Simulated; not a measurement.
## Two runs on Ba₂NCl

The cell is the one relaxed in the Materials Project (mp-1018099), not relaxed further here; entries there can be hypothetical.

First run: DFT, PBEsol, all-electron LAPW, scalar-relativistic.

Command: `dft run input.yaml --threads 1 --pin off --max-ram 4096MiB --backend cpu --events-out ev --progress --plain --runs-dir out` The run took 73 s on 1 thread of Intel(R) Xeon(R) Platinum 8488C (Sapphire Rapids), with other jobs on the host.

```yaml
crystal:
  lattice:
    - [2.0661315993, 1.192881635, 7.64794148]
    - [-2.0661315993, 1.192881635, 7.64794148]
    - [0.0, -2.3857632701, 7.64794148]
  atoms:
    - { symbol: Ba, position: [0.23145582, 0.23145582, 0.23145582] }
    - { symbol: Ba, position: [0.76854418, 0.76854418, 0.76854418] }
    - { symbol: "N", position: [0.5, 0.5, 0.5] }
    - { symbol: Cl, position: [0.0, 0.0, 0.0] }
kpoints:
  mp_grid: { grid: [8, 8, 8] }
  band_path:
    path:
      - [0.0, 0.0, 0.0]
      - [0.5, 0.5, 0.5]
      - [0.8171146971, 0.1828853029, 0.5]
      - [0.5, -0.1828853029, 0.1828853029]
      - [0.5, 0.0, 0.0]
      - [0.0, 0.0, 0.0]
      - [0.3414426515, -0.3414426515, 0.0]
      - [0.6585573485, 0.0, 0.3414426515]
      - [0.5, 0.0, 0.5]
    npoints: 14
scf:
  occupations: { method: fermi_dirac, width: 0.03 }
hamiltonian:
  xc: pbesol
  pseudopotentials: { kind: all_electron, lapw: { basis_error: 0.001 } }
output:
  forces: true
  stress: true
  eigenvalues: true
  populations: true
  dos: { projected: true, de: 0.2, e_range: [-14, 8] }
```

Result: converged; pressure -2.41 GPa; largest force 0.182 eV/Å; gap on the k mesh 1.02 eV; 15 SCF iterations.

No spin–orbit coupling, which matters for the heavy atoms here.

The input is then changed:

```diff
@@ -26,5 +26,5 @@
   occupations: { method: fermi_dirac, width: 0.03 }
 hamiltonian:
-  xc: pbesol
+  xc: pbe
   pseudopotentials: { kind: all_electron, lapw: { basis_error: 0.001 } }
 output:
@@ -33,4 +33,3 @@
   eigenvalues: true
   populations: true
-  dos: { projected: true, de: 0.2, e_range: [-14, 8] }
```

Q: What does the second run give?

A: It converged; pressure -0.21 GPa; largest force 0.124 eV/Å; gap on the k mesh 1.09 eV; 14 SCF iterations.
